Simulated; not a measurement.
**Point defect: Al interstitial in AlP**

All numbers below come from an electronic-structure code, DFT PBE, scalar-relativistic, plane waves, PAW. (420 eV cutoff, 2×2×2 k-mesh, shifted by half a step, Gaussian smearing of 0.01 eV, collinear spin in charge 0, +2 alone)

Host crystal, relaxed:

```xyz
2
Lattice="0.0000 2.7537 2.7537 2.7537 0.0000 2.7537 2.7537 2.7537 0.0000" Properties=species:S:1:pos:R:3 pbc="T T T"
Al    0.0000    0.0000    0.0000
P     4.1305    4.1305    4.1305
```

Supercell of 32 atoms, rows in host cell vectors: -1 -1 3; -1 -1 -1; 3 -1 -1. Atoms relax at the host's cell from a start displaced at random by 0.06 Å near the defect, so other minima may exist. The cell is small, so energies carry finite-size errors of tenths of an eV. The host's Kohn–Sham gap is 1.63 eV. Atoms are taken from and returned to the elements' standard states. Charged cells are corrected for image charges with the computed static dielectric tensor (mean 10.4) and aligned with the host's potential at far atoms (alignment terms reach 0.54 eV; the program doubts the alignment in some charges, where it is up to 0.54 eV). No band-filling term is added, and the Fermi level counts from the host's valence band top.

Defect: Al interstitial set at (0.500, 0.500, 0.500) of the host cell. Before relaxation its nearest neighbours are 4 P at 2.38 Å, 6 Al at 2.75 Å.

| charge | E_f at the valence band top (eV) | over the neutral state (eV) | moment (μB) | largest move (Å) | atoms near the site |
| --- | --- | --- | --- | --- | --- |
| +3 | 0.57 | -3.35 | 0.00 | 0.14 | 4 P at 2.37 Å, 6 Al at 2.90 Å |
| +2 | 1.18 | -2.74 | 0.50 | 0.13 | 4 P at 2.39 Å, 6 Al at 2.88 Å |
| +1 | 2.21 | -1.71 | 0.00 | 0.11 | 4 P at 2.41 Å, 2 Al at 2.86 Å, 4 Al at 2.87 Å |
| 0 | 3.92 | 0.00 | 0.50 | 0.10 | 4 P at 2.43 Å, 6 Al at 2.85 Å |

Among the charges computed the stable one is +3 at the valence band top, changing to +2 at 0.61 eV, changing to +1 at 1.03 eV. In charge 0 the extra carrier would gain by moving to a band edge of the host, so it isn't bound in the gap. In charge +2, 0 the cell has partly filled bands: a level of the defect may be part filled, the carrier may sit in the host's bands, or levels may cross between the k points, so transitions that involve it are doubtful. Other sites of the defect weren't tried. Fractional moments come from partly filled bands of the small cell.

Cost: 7 of the runs behind this took 1.9 to 95 s of wall time each (median 34 s), on 1 to 4 threads of Arm Neoverse V1 or Intel Xeon Platinum 8259CL (Skylake/Cascade Lake), where recorded. Of these: PBE single point (32 atoms), 3.9 s on 4 threads; PBE relaxation (4 runs, 33 atoms), 34 to 95 s each on 4 threads. Launch command of the longest: `dft run input.yaml --threads 4 --pin off --max-ram 10240MiB --backend cpu --events-out ev --progress --plain --runs-dir out`. This isn't a like-for-like benchmark. Some machines were shared with other jobs. The program was a development build.
